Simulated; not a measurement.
**A sublattice moved along a line in GaAs**

The calculation used DFT LDA, scalar-relativistic, plane waves, PAW. Settings: plane waves to 420 eV, k-mesh 10×10×10 (Γ-centred), Gaussian smearing 0.03 eV. No spin polarisation. Energies are free energies at this smearing, counted from the undisturbed cell; pressure is positive in compression.

Zero of the scan (as given, not relaxed at this level; it stands at -1.9 GPa):

```
Ga As
1.0
     0.00000    2.82685    2.82685
     2.82685    0.00000    2.82685
     2.82685    2.82685    0.00000
Ga As
1 1
Direct
  0.00000 0.00000 0.00000
  0.75000 0.75000 0.75000
```

Every As atom is moved by x along the Cartesian unit vector (0.577, -0.577, -0.577); the cell and all other atoms stay fixed.

```tsv
x (Å)	ΔE (meV/cell)	force along x on the moved atoms (eV/Å)	pressure (GPa)	gap on the mesh (eV)
-0.2000	142.7	1.26	-1.0	0.07
-0.1500	85.1	1.04	-1.3	0.18
-0.1000	40.1	0.75	-1.6	0.05
0.0000	0.0	0.00	-1.9	0.28
0.0500	?	-0.49	?	0.20
0.1000	?	-1.05	?	0.11
0.1500	118.4	-1.70	-1.1	0.03
0.2000	221.8	-2.45	-0.3	0.00
```

(1) Give the withheld values.

Answers

(1) ΔE (meV/cell) at x (Å) = 0.0500: 11.8; pressure (GPa) at x (Å) = 0.0500: -1.8; ΔE (meV/cell) at x (Å) = 0.1000: 49.9; pressure (GPa) at x (Å) = 0.1000: -1.6.

Run times: 8 of the runs behind this (LDA single point; inputs of 2 atoms) took 3.4 to 8.6 s of wall time each (median 6.2 s), on one thread (processor not recorded). Launch command: `dft run input.yaml --threads 1 --pin off --max-ram 1228MiB --backend cpu --events-out ev --progress --plain --runs-dir out`. The program was a development build.
